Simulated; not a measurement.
## KH4O2F: do the settings matter for the field gradients?

This input was run with an electronic-structure code:

```yaml
crystal:
  lattice:
    - [4.126518, 0.0, 0.0]
    - [0.0, 5.193575, 0.0]
    - [0.0, 0.0, 8.855968]
  atoms:
    - { symbol: K, position: [0.5, 0.608278, 0.499957] }
    - { symbol: K, position: [0.5, 0.391722, 0.999957] }
    - { symbol: H, position: [0.310135, 0.900815, 0.180067] }
    - { symbol: H, position: [0.689865, 0.900815, 0.180067] }
    - { symbol: H, position: [0.0, 0.225926, 0.291846] }
    - { symbol: H, position: [0.0, 0.139256, 0.462733] }
    - { symbol: H, position: [0.310135, 0.099185, 0.680067] }
    - { symbol: H, position: [0.689865, 0.099185, 0.680067] }
    - { symbol: H, position: [0.0, 0.774074, 0.791846] }
    - { symbol: H, position: [0.0, 0.860744, 0.962733] }
    - { symbol: O, position: [0.5, 0.797143, 0.211476] }
    - { symbol: O, position: [0.0, 0.292097, 0.396304] }
    - { symbol: O, position: [0.5, 0.202857, 0.711476] }
    - { symbol: O, position: [0.0, 0.707903, 0.896304] }
    - { symbol: F, position: [0.0, 0.092416, 0.11095] }
    - { symbol: F, position: [0.0, 0.907584, 0.61095] }
kpoints:
  mp_grid: { grid: [6, 5, 3] }
scf:
  occupations: { method: fermi_dirac, width: 0.02 }
  mixing: { algorithm: anderson, beta: 0.001, ndim: 1 }
  max_iter: 75
hamiltonian:
  xc: pbe
  pseudopotentials: { kind: paw }
output:
  forces: true
  stress: true
  populations: true
  efg:
    quadrupole_moments_barn: { K: 0.0603, H: 0.00285783, O: -0.02558 }
    contact_densities: true
```

It converged. Of its output the block on the nuclei alone is shown, without the SCF iterations, energies, forces and stress (one atom of each set):

```
--- PAW observables at the nuclei: V_zz in 10²¹ V/m², potentials from the cell's mean, atoms counted from 1 ---
  atom   1  K  V_zz =    +0.401059   η = 0.6648   by run symmetry: allowed   C_q = +0.5848 MHz
            electrostatic potential = -2061.287224 V   contact ρ = 34766.685400 e/Å³
  atom   3  H  V_zz =    +3.249607   η = 0.1289   by run symmetry: allowed   C_q = +0.2246 MHz
            electrostatic potential = -33.723583 V   contact ρ = 2.874533 e/Å³
  atom   5  H  V_zz =    +3.369857   η = 0.1249   by run symmetry: allowed   C_q = +0.2329 MHz
            electrostatic potential = -33.767785 V   contact ρ = 2.886418 e/Å³
  atom   6  H  V_zz =    +3.371067   η = 0.1249   by run symmetry: allowed   C_q = +0.2329 MHz
            electrostatic potential = -33.748145 V   contact ρ = 2.892609 e/Å³
  atom  11  O  V_zz =   -13.268885   η = 0.8447   by run symmetry: allowed   C_q = +8.2071 MHz
            electrostatic potential = -615.508264 V   contact ρ = 2154.834299 e/Å³
  atom  12  O  V_zz =   -13.546077   η = 0.8494   by run symmetry: allowed   C_q = +8.3785 MHz
            electrostatic potential = -615.511704 V   contact ρ = 2154.720636 e/Å³
  atom  15  F  V_zz =    +1.223441   η = 0.1322   by run symmetry: allowed
            electrostatic potential = -733.007243 V   contact ρ = 3127.542583 e/Å³
```

Q: Can these gradients be trusted, and how do they compare with a run on standard settings?

A: They agree with the standard run. Against the standard input the change is `scf.mixing`: not typed → {algorithm: anderson, beta: 0.001, ndim: 1}; `scf.max_iter`: not typed → 75. A site carries the number of its first atom; V_zz in 10²¹ V/m².

| site | V_zz standard | η standard | V_zz here | η here |
| --- | --- | --- | --- | --- |
| K | 0.40 | 0.66 | 0.40 | 0.66 |
| H3 | 3.25 | 0.13 | 3.25 | 0.13 |
| H5 | 3.37 | 0.12 | 3.37 | 0.12 |
| H6 | 3.37 | 0.12 | 3.37 | 0.12 |
| O11 | -13.27 | 0.84 | -13.27 | 0.84 |
| O12 | -13.55 | 0.85 | -13.55 | 0.85 |
| F | 1.22 | 0.13 | 1.22 | 0.13 |

All printed values agree. Density mixing stalled, and the program went over to minimising the free energy directly, which can end on another state. SCF iterations: 7 and 36. The changed input holds mixing far too weak, which doesn't reach the result here.

On the reference run: The lattice is static: at room temperature water may turn and average the couplings of its hydrogen.

Of two timed runs behind this (inputs of 16 atoms), the shorter took 9.4 s of wall time and the longer 29 s, on one thread of AMD EPYC 9R45 (Zen 5). Launch command: `dft run input.yaml --threads 1 --pin off --max-ram 2560MiB --backend cpu --events-out ev --progress --plain --runs-dir out`. The hosts were shared with other jobs. The program was a development build.
